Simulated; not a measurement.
The system is EuCd2P2.

```
Eu Cd P
1.0
     4.33973    0.00000    0.00000
    -2.16986    3.75832    0.00000
     0.00000    0.00000    7.13262
Eu Cd P
1 2 2
Direct
  0.00000 0.00000 0.00000
  0.33333 0.66667 0.63841
  0.66667 0.33333 0.36159
  0.33333 0.66667 0.24703
  0.66667 0.33333 0.75297
```

The cell is a database's computed one.

Base run:

```yaml
Program: an electronic-structure code
Functional: PBEsol
Potentials_or_basis: built-in PAW
Cutoff: 420 eV
Density_cutoff: 1680 eV
k_mesh: 7 × 7 × 4
Occupations: fermi-dirac, width 0.05 eV
Spin: collinear spin, ferromagnetic start
Starting_moments: "[7.0, 0.0, 0.0, 0.0, 0.0] μB"
Hubbard_terms: Eu f U = 2 eV
```

Its results: band gap on the k mesh 0.02 eV, direct; pressure -2.6 GPa; net moment 7.00 μB per cell; site moments Eu +6.83; Cd -0.00; P -0.02 μB; largest force 0.011 eV/Å.

Problem. The run is repeated on the same cell with these changes: hubbard terms from Eu f U = 2 eV to Eu f U = 8 eV. What comes out?

Solution. Band gap on the k mesh 0.44 eV, direct; pressure -1.9 GPa; net moment 7.00 μB per cell; site moments Eu +6.89; Cd -0.00; P -0.03 μB; largest force 0.122 eV/Å.

Caveats: the magnetic or orbital state may not be the lowest; odd divisions of the mesh miss points on the zone boundary, where band edges often lie, so the gap on the mesh can be too wide; spin-orbit coupling is left out, which moves the levels of the heavy elements; a cell with one magnetic atom can't hold antiferromagnetic order, which such compounds often take; the PAW data sets come from PBE, with cores solved anew for the run's functional, which leaves a small shift of forces and pressure; the density of states is complete only up to the lowest level of the last band computed.

A k mesh can miss the band edges.

Not every run made on this cell is shown here.

Cost: of two timed runs behind this (inputs of 5 atoms), the shorter took 29 s of wall time and the longer 30 s, on 2 threads of Intel Xeon Platinum 8488C (Sapphire Rapids). Launch command: `dft run input.yaml --threads 2 --pin off --max-ram 5632MiB --backend cpu --events-out ev --progress --plain --runs-dir out`. The hosts were shared, so the times are rough. The program was a development build.
